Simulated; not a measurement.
## Structures of Mo3Pt: which is lowest?

Plane-wave DFT with scalar-relativistic PAW potentials, cutoff 500 eV, Γ-centred meshes chosen by cell and gap, Gaussian smearing with energies taken to zero width. Every cell was relaxed (cell and atoms) in a run of its own, within the symmetry of its start. Functional: r2SCAN.

Relaxed structures (starts from databases or built by putting these elements on another compound's sites):
A. Fm-3m, 4 atoms in the computed cell, a = 6.304 Å; sites (symmetry × multiplicity) Mo -43m × 8 + m-3m × 4, Pt m-3m × 4; start: built
B. Pm-3n, 8 atoms in the computed cell, a = 4.985 Å; sites (symmetry × multiplicity) Mo -4m.2 × 6, Pt m-3. × 2; start: database

Q: Rank them by energy. Could pressure change the order?

A:
```csv
structure,group,E − E(lowest) (meV/atom),V (Å³/atom),gap on mesh (eV)
B,Pm-3n,0.0,15.48,0.00
A,Fm-3m,302,15.66,0.00
```

B is lowest, 302 meV/atom under A. The lowest is also the densest of these, so pressure wouldn't bring one of the others in at first order. Other structures may lie lower than all of these, and vibrations aren't counted.

Spin-orbit coupling is left out, which matters for the bands of heavy elements.

Cost: of two timed runs behind this (r2SCAN cell relaxation; inputs of 4 to 8 atoms), the shorter needed 43 s of wall time and the longer 2.8 min, on one thread of Arm Neoverse V2. Launch command: `dft run input.yaml --threads 1 --pin off --max-ram 2560MiB --backend cpu --events-out ev --progress --plain --runs-dir out`. The hosts were shared, and the program was a development build.
